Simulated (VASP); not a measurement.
# LaScO3 (Pnma) in VASP: notebook

Runs on LaScO3. Level: PBE. Tasks: electric field gradients.

All numbers are computed with VASP 6.6.1; they aren't measurements. Logs are shortened: lines on timing, memory, paths and dates and some standing lists are left out, and cuts for length are marked.

### Step 1. The cell of the first run

The structure is orthorhombic, space group Pnma (No. 62). Conventional cell: a = 5.791 Å, b = 8.095 Å, c = 5.680 Å, α = 90.00°, β = 90.00°, γ = 90.00°. La (site symmetry m) has 8 O at 2.38 to 2.89 Å within 3.1 Å. Sc (site symmetry -1) has 6 O at 2.10 to 2.12 Å within 2.8 Å. O (site symmetry m) has 2 Sc at 2.11 Å and 2 La at 2.38 to 2.52 Å within 2.8 Å. Within 2.8 Å of O (site symmetry 1) lie 2 Sc at 2.10 to 2.12 Å and 2 La at 2.41 to 2.70 Å.

### Step 2. Electric field gradients, PBE

File INCAR:

```
SYSTEM = LaScO3
  ALGO = Normal
  EDIFF = 1E-8
  ENCUT = 520
  GGA = PE
  GGA_COMPAT = .FALSE.
  ISIF = 2
  ISMEAR = 0
  LASPH = .TRUE.
  LCHARG = .FALSE.
  LEFG = .TRUE.
  LMAXMIX = 6
  LREAL = .FALSE.
  LWAVE = .FALSE.
  NBANDS = 96
  NELM = 200
  PREC = Accurate
  SIGMA = 0.01
```

File KPOINTS:

```
k-points
0
G
  4 3 4
  0 0 0
```

File POSCAR:

```
LaScO3
1.0
    5.7907000000      0.0000000000      0.0000000000
    0.0000000000      8.0945000000      0.0000000000
    0.0000000000      0.0000000000      5.6803000000
La Sc O
4 4 12
Direct
    0.4553319078      0.2500000000      0.4889563023
    0.5446680922      0.7500000000      0.5110436977
    0.0446680922      0.7500000000      0.9889563023
    0.9553319078      0.2500000000      0.0110436977
    0.0000000000      0.5000000000      0.5000000000
    0.0000000000      0.0000000000      0.5000000000
    0.5000000000      0.5000000000      0.0000000000
    0.5000000000      0.0000000000      0.0000000000
    0.0336413545      0.2500000000      0.6003246864
    0.9663586455      0.7500000000      0.3996753136
    0.4663586455      0.7500000000      0.1003246864
    0.5336413545      0.2500000000      0.8996753136
    0.2032963205      0.4468382987      0.2035000151
    0.7967036795      0.9468382987      0.7964999849
    0.2967036795      0.5531617013      0.7035000151
    0.7032963205      0.0531617013      0.2964999849
    0.7967036795      0.5531617013      0.7964999849
    0.2032963205      0.0531617013      0.2035000151
    0.7032963205      0.4468382987      0.2964999849
    0.2967036795      0.9468382987      0.7035000151
```

Potentials or basis: VASP PAW PBE potentials, release 64 (La, Sc_sv, O).

Launch:

```console
cat potpaw_PBE.64/La/POTCAR potpaw_PBE.64/Sc_sv/POTCAR potpaw_PBE.64/O/POTCAR > POTCAR
mpirun -np 1 vasp_std > vasp.out
```

OUTCAR:

```text
SYSTEM = LaScO3
   EDIFF = 1E-8
   ENCUT = 520
   GGA = PE
   ISIF = 2
   ISMEAR = 0
   LASPH = .TRUE.
   LREAL = .FALSE.
   NELM = 200
   PREC = Accurate

 ion  position               nearest neighbor table
   1  0.455  0.250  0.489-  12 2.38  16 2.41  19 2.41   9 2.52  18 2.70  13 2.70   5 3.32   6 3.32
                             7 3.45   8 3.45   7 3.55   8 3.55
   2  0.545  0.750  0.511-  11 2.38  15 2.41  20 2.41  10 2.52  17 2.70  14 2.70   5 3.32   6 3.32
                             7 3.45   8 3.45   7 3.55   8 3.55
   3  0.045  0.750  0.989-  10 2.38  14 2.41  17 2.41  11 2.52  15 2.70  20 2.70   7 3.32   8 3.32
                             5 3.45   6 3.45   5 3.55   6 3.55
   4  0.955  0.250  0.011-   9 2.38  13 2.41  18 2.41  12 2.52  16 2.70  19 2.70   7 3.32   8 3.32
                             5 3.45   6 3.45   5 3.55   6 3.55
   5  0.000  0.500  0.500-  13 2.10  17 2.10   9 2.11  10 2.11  15 2.12  19 2.12   1 3.32   2 3.32
                             3 3.45   4 3.45   4 3.55   3 3.55
   6  0.000  0.000  0.500-  14 2.10  18 2.10   9 2.11  10 2.11  16 2.12  20 2.12   1 3.32   2 3.32
                             3 3.45   4 3.45   4 3.55   3 3.55
   7  0.500  0.500  0.000-  15 2.10  19 2.10  11 2.11  12 2.11  17 2.12  13 2.12   3 3.32   4 3.32
                             1 3.45   2 3.45   2 3.55   1 3.55
   8  0.500  0.000  0.000-  16 2.10  20 2.10  11 2.11  12 2.11  18 2.12  14 2.12   3 3.32   4 3.32
                             1 3.45   2 3.45   2 3.55   1 3.55
   9  0.034  0.250  0.600-   5 2.11   6 2.11   4 2.38   1 2.52
  10  0.966  0.750  0.400-   5 2.11   6 2.11   3 2.38   2 2.52
  11  0.466  0.750  0.100-   7 2.11   8 2.11   2 2.38   3 2.52
  12  0.534  0.250  0.900-   7 2.11   8 2.11   1 2.38   4 2.52
  13  0.203  0.447  0.204-   5 2.10   7 2.12   4 2.41   1 2.70
  14  0.797  0.947  0.796-   6 2.10   8 2.12   3 2.41   2 2.70
  15  0.297  0.553  0.704-   7 2.10   5 2.12   2 2.41   3 2.70
  16  0.703  0.053  0.296-   8 2.10   6 2.12   1 2.41   4 2.70
  17  0.797  0.553  0.796-   5 2.10   7 2.12   3 2.41   2 2.70
  18  0.203  0.053  0.204-   6 2.10   8 2.12   4 2.41   1 2.70
  19  0.703  0.447  0.296-   7 2.10   5 2.12   1 2.41   4 2.70
  20  0.297  0.947  0.704-   8 2.10   6 2.12   2 2.41   3 2.70

  LATTYP: Found a simple orthorhombic cell.
 ALAT       =     5.6803000000
 B/A-ratio  =     1.0194355932
 C/A-ratio  =     1.4250127634

  Lattice vectors:

 A1 = (   0.0000000000,   0.0000000000,   5.6803000000)
 A2 = (   5.7907000000,   0.0000000000,   0.0000000000)
 A3 = (   0.0000000000,   8.0945000000,   0.0000000000)

Analysis of symmetry for initial positions (statically):
=====================================================================
[... 1928 lines left out ...]
  Total        5.4008704      4.9898510      4.6812461      0.0000000      0.0000000      0.0000000
  in kB       32.4998959     30.0265746     28.1695359      0.0000000      0.0000000      0.0000000
  external PRESSURE =      30.2320021 kB  Pullay stress =       0.0000000 kB

 VOLUME and BASIS-vectors are now :
 -----------------------------------------------------------------------------
  energy-cutoff  :      520.00
  volume of cell :      266.25
      direct lattice vectors                 reciprocal lattice vectors
     5.790700000  0.000000000  0.000000000     0.172690694  0.000000000  0.000000000
     0.000000000  8.094500000  0.000000000     0.000000000  0.123540676  0.000000000
     0.000000000  0.000000000  5.680300000     0.000000000  0.000000000  0.176047040

 POSITION                                       TOTAL-FORCE (eV/Angst)
 -----------------------------------------------------------------------------------
      2.63669      2.02363      2.77742         0.000448      0.000000     -0.002542
      3.15401      6.07088      2.90288        -0.000448      0.000000      0.002542
      0.25866      6.07088      5.61757        -0.000448     -0.000000     -0.002542
      5.53204      2.02363      0.06273         0.000448      0.000000      0.002542
      0.00000      4.04725      2.84015         0.000000      0.000000     -0.000000
      0.00000      0.00000      2.84015         0.000000      0.000000     -0.000000
[... 12 lines left out ...]
      4.07258      3.61693      1.68421        -0.015729     -0.034958      0.023003
      1.71812      7.66418      3.99609         0.015729     -0.034958     -0.023003
 -----------------------------------------------------------------------------------
    total drift:                               -0.000000      0.000000      0.000000

  FREE ENERGIE OF THE ION-ELECTRON SYSTEM (eV)
  ---------------------------------------------------
  free  energy   TOTEN  =      -174.6759745810 eV

  energy  without entropy=     -174.6759745810  energy(sigma->0) =     -174.67597458

 Electric field gradients (V/A^2)
---------------------------------------------------------------------
 ion       V_xx      V_yy      V_zz      V_xy      V_xz      V_yz
---------------------------------------------------------------------
   1     -22.524    67.105   -44.581    -0.000    93.952     0.000
   2     -22.524    67.105   -44.581    -0.000    93.952    -0.000
   3     -22.524    67.105   -44.581     0.000   -93.952    -0.000
   4     -22.524    67.105   -44.581     0.000   -93.952     0.000
   5       3.106     1.354    -4.460     5.907     2.123    -3.464
   6       3.106     1.354    -4.460    -5.907     2.123     3.464
[... 12 lines left out ...]
  19      -2.480     2.994    -0.514    -8.735    -7.814    13.207
  20      -2.480     2.994    -0.514     8.735    -7.814   -13.207
---------------------------------------------------------------------

 Electric field gradients after diagonalization (V/A^2)
 (convention: |V_zz| > |V_xx| > |V_yy|)
----------------------------------------------------------------------
 ion       V_xx      V_yy      V_zz     asymmetry (V_yy - V_xx)/ V_zz
----------------------------------------------------------------------
   1      67.105    61.045  -128.150       0.047
   2      67.105    61.045  -128.150       0.047
   3      67.105    61.045  -128.150       0.047
   4      67.105    61.045  -128.150       0.047
   5      -8.141    -0.099     8.240       0.976
   6      -8.141    -0.099     8.240       0.976
[... 12 lines left out ...]
  19     -12.087    -8.445    20.532       0.177
  20     -12.087    -8.445    20.532       0.177
----------------------------------------------------------------------

           NMR quadrupolar parameters

 Cq : quadrupolar parameter    Cq=e*Q*V_zz/h
 eta: asymmetry parameters     (V_yy - V_xx)/ V_zz
 Q  : nuclear electric quadrupole moment in mb (millibarn)
----------------------------------------------------------------------
 ion       Cq(MHz)       eta       Q (mb)
----------------------------------------------------------------------
   1      -0.310       0.047       1.000
   2      -0.310       0.047       1.000
   3      -0.310       0.047       1.000
   4      -0.310       0.047       1.000
   5       0.020       0.976       1.000
   6       0.020       0.976       1.000
[... 12 lines left out ...]
  19       0.050       0.177       1.000
  20       0.050       0.177       1.000
----------------------------------------------------------------------
```

OSZICAR:

```text
N       E                     dE             d eps       ncg     rms          rms(c)
DAV:   1     0.308196607324E+04    0.30820E+04   -0.61096E+04  3592   0.251E+03
DAV:   2     0.934470659793E+03   -0.21475E+04   -0.20381E+04  4240   0.770E+02
DAV:   3     0.194739054541E+03   -0.73973E+03   -0.69077E+03  5552   0.405E+02
[... 17 lines left out ...]
DAV:  21    -0.174675974465E+03    0.36114E-07   -0.10027E-06  6768   0.511E-03    0.878E-04
DAV:  22    -0.174675974520E+03   -0.54684E-07   -0.21084E-07  5840   0.282E-03    0.417E-04
DAV:  23    -0.174675974597E+03   -0.77349E-07   -0.52149E-08  3624   0.150E-03    0.281E-04
DAV:  24    -0.174675974585E+03    0.12338E-07   -0.15337E-08  2816   0.119E-03    0.204E-04
DAV:  25    -0.174675974581E+03    0.35052E-08   -0.91749E-09  2600   0.895E-04
   1 F= -.17467597E+03 E0= -.17467597E+03  d E =-.897512E-30
```

stdout:

```text
POSCAR found type information on POSCAR LaScO
 POSCAR found :  3 types and      20 ions
 scaLAPACK will be used
 -----------------------------------------------------------------------------
|                                                                             |
[... 131 lines left out ...]
ion  18
     0.0000293    -3.1459712    -4.4343234     0.4656065    -3.6891817     1.5961021
     0.0000403    -3.1459712    -4.4343233     0.4656065    -3.6891816     1.5961021
     0.0000555    -3.1459712    -4.4343233     0.4656065    -3.6891816     1.5961020
     0.0000765    -3.1459711    -4.4343232     0.4656065    -3.6891815     1.5961020

     0.0000293    -8.7050064   -12.6361883     0.8075270    -8.7586030     3.4619489
     0.0000403    -8.7050050   -12.6361862     0.8075269    -8.7586017     3.4619484
     0.0000555    -8.7050026   -12.6361827     0.8075268    -8
```

Run time: 13 min. Hardware: 1 thread of AMD EPYC 9R45 (Zen 5), shared host; peak memory 0.54 GiB.

Results:

```yaml
Free_energy: -174.6760 eV
Pressure: 3.0 GPa
Largest_force: 0.045 eV/Å
Band_gap_on_the_k_mesh: 3.94 eV, direct
```

Forces in eV/Å, atoms in the order of the input:
```
La   0.000  0.000 -0.003
La   0.000  0.000  0.003
La   0.000  0.000 -0.003
La   0.000  0.000  0.003
Sc   0.000  0.000  0.000
Sc   0.000  0.000  0.000
Sc   0.000  0.000  0.000
Sc   0.000  0.000  0.000
O    0.014  0.000  0.037
O   -0.014  0.000 -0.037
O   -0.014  0.000  0.037
O    0.014  0.000 -0.037
O   -0.016 -0.035 -0.023
O    0.016 -0.035  0.023
O    0.016  0.035 -0.023
O   -0.016  0.035  0.023
O    0.016  0.035  0.023
O   -0.016  0.035 -0.023
O   -0.016 -0.035  0.023
O    0.016 -0.035 -0.023
```

Levels at points of the mesh, in eV from the valence-band top:
| k point | band 76 | band 77 | band 78 | band 79 | band 80 | band 81 | band 82 | band 83 | band 84 | band 85 |
| --- | --- | --- | --- | --- | --- | --- | --- | --- | --- | --- |
| (0.00, 0.00, 0.00) | -0.27 | -0.25 | -0.16 | -0.02 | 0.00 | 3.94 | 4.23 | 4.34 | 4.65 | 4.69 |
| (0.50, 0.00, 0.00) | -0.54 | -0.43 | -0.43 | -0.10 | -0.10 | 4.50 | 4.50 | 4.64 | 4.64 | 4.89 |
| (0.00, 0.00, 0.50) | -0.41 | -0.31 | -0.31 | -0.12 | -0.12 | 4.39 | 4.39 | 4.64 | 4.64 | 4.75 |
| (0.50, 0.00, 0.50) | -0.34 | -0.32 | -0.32 | -0.25 | -0.25 | 4.21 | 4.21 | 4.61 | 4.61 | 4.93 |

Electric field gradients, principal values (V/Å²):
```
atom   least   middle  greatest (by size)
1 La  61.045   67.105            -128.150
2 La  61.045   67.105            -128.150
3 La  61.045   67.105            -128.150
4 La  61.045   67.105            -128.150
5 Sc  -0.099   -8.141               8.240
6 Sc  -0.099   -8.141               8.240
7 Sc  -0.099   -8.141               8.240
8 Sc  -0.099   -8.141               8.240
 9 O  -4.235   -4.931               9.166
10 O  -4.235   -4.931               9.166
11 O  -4.235   -4.931               9.166
12 O  -4.235   -4.931               9.166
13 O  -8.445  -12.087              20.532
14 O  -8.445  -12.087              20.532
15 O  -8.445  -12.087              20.532
16 O  -8.445  -12.087              20.532
17 O  -8.445  -12.087              20.532
18 O  -8.445  -12.087              20.532
19 O  -8.445  -12.087              20.532
20 O  -8.445  -12.087              20.532
```

Caveat: without QUAD_EFG the Cq values of the log hold for a quadrupole moment of 1 mb, not for the nuclei; spin-orbit coupling is left out, which moves the levels of the heavy elements. As with any semilocal functional, this PBE gap is likely too small.

[end of part 1 of 2]
